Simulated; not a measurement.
**Forms of HfTe₃: one energy to predict**

Level of theory: DFT PBE, scalar-relativistic, plane waves, PAW. Settings: cutoff 420 eV, Γ-centred meshes spaced at most about 0.3 Å⁻¹, and about 0.25 Å⁻¹ or finer for metals (2π included), Gaussian smearing. No spin polarisation.

Temperature and zero-point effects are left out. Rows are sorted by volume; energies count from the lowest form computed. Coordination counts Te atoms around Hf (those within 1.25 times the shortest such distance or 1.15 times the sum of covalent radii, 1.27 where that leaves under three; a plus sign parts nearer from farther groups). The table shows 5 of 7 forms computed.

```csv
row,form,source,atoms,coordination,V (Å³/atom),gap on mesh (eV),ΔE (meV/atom)
1,"BiF3 (D0_3) type, Fm-3m",invented,4,Hf 8+6,25.5,0,?
2,"anti-Na3As type, P6_3/mmc",invented,8,Hf 11,27.2,0,382
3,Fmmm,invented,4,Hf 6,28.6,0,725
4,Im-3m,invented,4,Hf 6,28.8,0,724
5,P2_1/m,Materials Project,8,Hf 8,30.8,0,0
```

The cell of row 1:

```xyz
4
Lattice="0.0000 3.7101 3.7101 3.7101 0.0000 3.7101 3.7101 3.7101 0.0000" Properties=species:S:1:pos:R:3 pbc="T T T"
Hf    0.0000    0.0000    0.0000
Te    3.7101    3.7101    3.7101
Te    1.8550    1.8550    1.8550
Te    5.5651    5.5651    5.5651
```

**Question.** Estimate the missing energy, and say where the row ranks.

**Answer.** 0.63 eV/atom, which puts it above row 2 and below row 4. Counting Te atoms around Hf, row 1 has Hf 8+6 and the lowest form (row 5) has Hf 8. The lowest form (row 5) holds Te–Te pairs (shortest 2.89 Å); in row 1 the shortest Te–Te distance is 3.21 Å, near bonding range too.

Materials Project cells can be hypothetical, and an observed structure of this formula, if there is one, may be missing.

No dispersion correction is applied, so the spacing and binding between layers, chains or molecules are poorly described (P2_1/m), and this can change margins and order among such cells. Spin–orbit coupling, which can matter for Hf and Te, is left out. Cells relaxed within their symmetry can be saddle points. Some types were kept out of the candidates beforehand, so the set may lack a known form.
